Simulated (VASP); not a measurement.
**CsI in VASP 6.6.1, single-point calculation**

INCAR

```
NELM = 87
ISIF = 2
ISYM = 0
IBRION = -1
ENCUT = 520
LASPH = .TRUE.
PREC = Accurate
LREAL = .FALSE.
EDIFF = 0.001
NBANDS = 15
NSW = 0
LWAVE = .FALSE.
SIGMA = 0.02
LCHARG = .FALSE.
ISMEAR = -1
GGA = PE
```

KPOINTS

```
KPOINTS created by Atomic Simulation Environment
0
Gamma
4 4 4
0 0 0
```

POSCAR

```
Cs I
 1.0000000000000000
     4.3481872847999998    0.0000000000000000    0.0000000000000000
     0.0000000000000000    4.3481872847999998    0.0000000000000000
     0.0000000000000000    0.0000000000000000    4.3481872847999998
 Cs  I
   1   1
Cartesian
  0.0000000000000000  0.0000000000000000  0.0000000000000000
  2.1740936423999995  2.1740936423999995  2.1740936423999995
```

The recommended PBE PAW datasets give the neutral cell 16 valence electrons.

Command

```
mpirun -np 1 vasp_std
```

Predict the outcome of this run.

It converged. Results: gap between bands v and c on the k mesh 3.90 eV; least direct gap on the k mesh 3.95 eV; pressure 3.9 GPa. Band v is the last that the valence electrons fill when counted band by band, and c is the next.

OSZICAR

```
N       E                     dE             d eps       ncg     rms          rms(c)
DAV:   1     0.844947362753E+02    0.84495E+02   -0.63572E+03  1080   0.897E+02
DAV:   2     0.142738985324E+01   -0.83067E+02   -0.75662E+02  1496   0.145E+02
DAV:   3    -0.529267645890E+01   -0.67201E+01   -0.66967E+01  1430   0.452E+01
DAV:   4    -0.537569356869E+01   -0.83017E-01   -0.83008E-01  1343   0.608E+00
DAV:   5    -0.537655936967E+01   -0.86580E-03   -0.86579E-03  1472   0.591E-01    0.177E+00
DAV:   6    -0.527357706560E+01    0.10298E+00   -0.80098E-02  1255   0.157E+00    0.124E+00
DAV:   7    -0.525375018165E+01    0.19827E-01   -0.89089E-02  1353   0.156E+00    0.603E-01
DAV:   8    -0.525685351507E+01   -0.31033E-02   -0.11529E-02  1262   0.585E-01    0.107E-01
DAV:   9    -0.525667828704E+01    0.17523E-03   -0.25212E-04   953   0.111E-01
   1 F= -.52566783E+01 E0= -.52566783E+01  d E =-.587939E-12
```

On sound settings PBE gives a gap of 3.90 eV on its mesh and a pressure of 3.7 GPa for the intended cell.

Time and hardware: the VASP run behind this (2 atoms in its input) took 19 s on one MPI rank of Intel Xeon Platinum 8488C. The host was shared with other jobs.
